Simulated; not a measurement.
## Band structure of LaF$_{3}$

```
CELL_PARAMETERS angstrom
-1.94111 1.94111 3.33481
1.94111 -1.94111 3.33481
1.94111 1.94111 -3.33481
ATOMIC_POSITIONS crystal
La 0.00000 0.00000 0.00000
F 0.75000 0.25000 0.50000
F 0.50000 0.50000 0.00000
F 0.25000 0.75000 0.50000
```

Atoms are numbered in the order listed.

The cell is the one relaxed in the Materials Project (mp-323), not relaxed further here; entries there can be hypothetical.

Spin–orbit coupling is left out, though it moves levels of the heavy atoms by tenths of an eV or more.

Computed with DFT, r2SCAN, all-electron LAPW, scalar-relativistic.

Settings: a Γ-centred 10×10×10 k mesh, Fermi–Dirac smearing of 0.02 eV, basis error target 1 meV/atom, no spin polarisation.

Points in fractions of the reciprocal vectors of this cell: Γ (0, 0, 0), X (0, 0, 0.5), P (0.25, 0.25, 0.25), N (0, 0.5, 0), M (0.5, 0.5, -0.5), S (0.335, 0.665, -0.335), S0 (-0.335, 0.335, 0.335). The path joins them by straight lines in the order Γ–X–P–N–Γ–M–S–S0–Γ; legs that retrace an earlier one aren't tabulated. Energies are in eV from the top of the valence band.

Q: List the levels at N between -20 and 5.5 eV.

A: -13.53, -13.30, -13.10, -3.78, -3.27, -2.83, -2.15, -2.02, -1.82, -1.07, -0.87, -0.17.

Q: List the levels at S between -20 and 5.5 eV.

A: -13.38, -13.34, -13.10, -3.40, -2.88, -2.63, -2.52, -2.20, -1.90, -0.88, -0.64, -0.29.

Q: List the levels at S0 between -20 and 5.5 eV.

A: -13.38, -13.34, -13.10, -3.40, -2.88, -2.63, -2.52, -2.20, -1.90, -0.88, -0.64, -0.29.

Q: What is the band gap?

A: 5.76 eV, direct at X (0, 0, 0.5).

Kohn–Sham gaps of semilocal functionals usually fall short of measured ones.

Cost: the run behind this (4 atoms in its input) needed 65 s (wall time) on one thread of Intel Xeon Platinum 8259CL (Skylake/Cascade Lake), with a peak memory of 0.73 GiB. Command: `dft run input.yaml --threads 1 --pin off --max-ram 4096MiB --backend cpu --events-out ev --progress --plain --runs-dir out`. The host was shared, and the program was a development build.
